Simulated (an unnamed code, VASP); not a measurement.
# One calculation of Mn, two programs

The input INCAR:

```
SYSTEM = Mn
ALGO = Fast ; EDIFF = 1E-7
EDIFFG = -0.05 ; ENCUT = 600
GGA = PE ; IBRION = 2
ISIF = 3 ; ISMEAR = 0
LASPH = .TRUE. ; LCHARG = .FALSE.
LREAL = .FALSE. ; LWAVE = .FALSE.
NELM = 60 ; NSW = 80
PREC = Accurate ; SIGMA = 0.1
```

KPOINTS

```
k-points
0
G
  12 12 6
  0 0 0
```

POSCAR

```
Mn
1.0
    2.6684384657      0.0000000000      0.0000000000
   -1.3342192328      2.3109354997      0.0000000000
    0.0000000000      0.0000000000      4.2232798402
Mn
2
Direct
    0.3333333333      0.6666666667      0.2500000000
    0.6666666667      0.3333333333      0.7500000000
```

Input for the unnamed code:

```yaml
crystal:
  lattice:
    - [2.6684384657, 0.0, 0.0]
    - [-1.3342192328, 2.3109354997, 0.0]
    - [0.0, 0.0, 4.2232798402]
  atoms:
    - { symbol: Mn, position: [0.3333333333, 0.6666666667, 0.25] }
    - { symbol: Mn, position: [0.6666666667, 0.3333333333, 0.75] }
basis:
  ecutwfc: 420
kpoints:
  mp_grid: { grid: [12, 12, 6] }
hamiltonian:
  xc: pbe
scf:
  occupations: { method: gaussian, width: 0.1 }
output:
  forces: true
  stress: true
  eigenvalues: true
relax:
  adjacent_minimum: "off"
  f_tol: 0.05
  max_steps: 60
  cell: { stress_tol: 0.5 }
```

Alike in both runs: task relaxation of cell and atoms; functional PBE; k mesh 12 × 12 × 6; occupations gaussian, width 0.1 eV; no spin polarisation.

|  | VASP | unnamed code |
| --- | --- | --- |
| version | VASP 6.6.1 | unnamed code |
| potentials or method | VASP PAW PBE potentials, release 64 (Mn_pv) | scalar-relativistic, plane waves, PAW |
| plane-wave cutoff (eV) | 600 | 420 |
| valence electrons in the cell | 26 | 30 |

```csv
,VASP,unnamed code,unnamed code less VASP
"gap on the k mesh at the Fermi level, each at its own relaxed structure (eV)",none,none,-
relaxed volume (Å³/atom),10.70,10.71,+0.009
relaxed cell length with the largest relative difference (Å),4.022,4.025,+0.0030
energy change over the relaxation (meV/atom),-310,-309,+0.7
```

A gap of «none» marks a metal or a gap that the smearing closes. The two sets of potentials don't hold the same shells in valence.

Caveats: the volume moved by over 15 % (VASP); the run has no spin polarisation. Spin polarisation is off, so any magnetic state and its effect on volume and gap are missing.

Run times:

|  | unnamed code | VASP |
| --- | --- | --- |
| wall time | 11 s | not given |
| run on | 1 thread | 1 core |
| processor | Arm Neoverse V2 | AMD EPYC 9R45 (Zen 5) |
| launch command | `dft run input.yaml --threads 1 --pin off --max-ram 2560MiB --backend cpu --events-out ev --progress --plain --runs-dir out` | `mpirun -np 1 vasp_std > vasp.out` |

Each run was timed once on a shared host, so it is rough. The unnamed code's time covers its whole relaxation, of 6 steps. The unnamed code was a development build. These times show the scale of the cost.
